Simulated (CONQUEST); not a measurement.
Set up this calculation in CONQUEST 1.3, as the native input.

```yaml
Task: single point
Functional: PBE
Potentials_or_basis: PseudoDojo NC PBE, SZP, grid cutoff 120 Ha
k_mesh: 7 × 7 × 5
Occupations: fermi-dirac, width 0.05 eV
Spin: no spin polarisation
Solver: diagonalisation
SCF_tolerance: 1e-06
```

Crystal: ZnSe (Stilleite).

```xyz
4
Lattice="4.0076 0.0000 0.0000 0.0000 4.0076 0.0000 0.0000 0.0000 5.6676" Properties=species:S:1:pos:R:3 pbc="T T T"
Se    0.0000    2.0038    1.4169
Se    2.0038    0.0000    4.2507
Zn    0.0000    0.0000    0.0000
Zn    2.0038    2.0038    2.8338
```

One way to write it, as run:

Conquest_input

```
IO.Title ZnSe
IO.Coordinates coords.dat
IO.FractionalAtomicCoords T
IO.Iprint 2
IO.Iprint_init 1
General.NumberOfSpecies 2
General.PseudopotentialType hamann
AtomMove.TypeOfRun static
AtomMove.FullStress T
Grid.GridCutoff 120
DM.SolutionMethod diagon
Diag.MPMesh T
Diag.GammaCentred T
Diag.MPMeshX 7
Diag.MPMeshY 7
Diag.MPMeshZ 5
Diag.kT 0.00183747
minE.SCTolerance 1e-6
SC.MaxIters 100
IO.AtomChargeOutput T
%block ChemicalSpeciesLabel
1 78.960 Se
2 65.390 Zn
%endblock
```

coords.dat

```
    7.5732633803     0.0000000000     0.0000000000
    0.0000000000     7.5732633803     0.0000000000
    0.0000000000     0.0000000000    10.7102117839
4
  0.0000000000   0.5000000000   0.2500000000 1 T T T
  0.5000000000   0.0000000000   0.7500000000 1 T T T
  0.0000000000   0.0000000000   0.0000000000 2 T T T
  0.5000000000   0.5000000000   0.5000000000 2 T T T
```

Potentials or basis: PseudoDojo NC PBE, SZP, grid cutoff 120 Ha.

Run with:

```console
$ Conquest
```

Results of the run:

The pressure is 5.4 GPa, the band gap on the k mesh is 1.67 eV and the mulliken charges are Se -0.38; Zn +0.38 e.

Caveat: the atomic basis is small; Mulliken charges move with the basis; an odd mesh through Γ misses points on the zone boundary, where band edges often lie; the basis of atomic orbitals isn't converged, which shifts pressures, moduli and gaps; the run breaks the cell's symmetry a little.

Run time: 48 s on 1 thread of Intel(R) Xeon(R) Platinum 8259CL CPU @ 2.50GHz (Skylake/Cascade Lake) (shared host), peak memory 0.43 GiB.
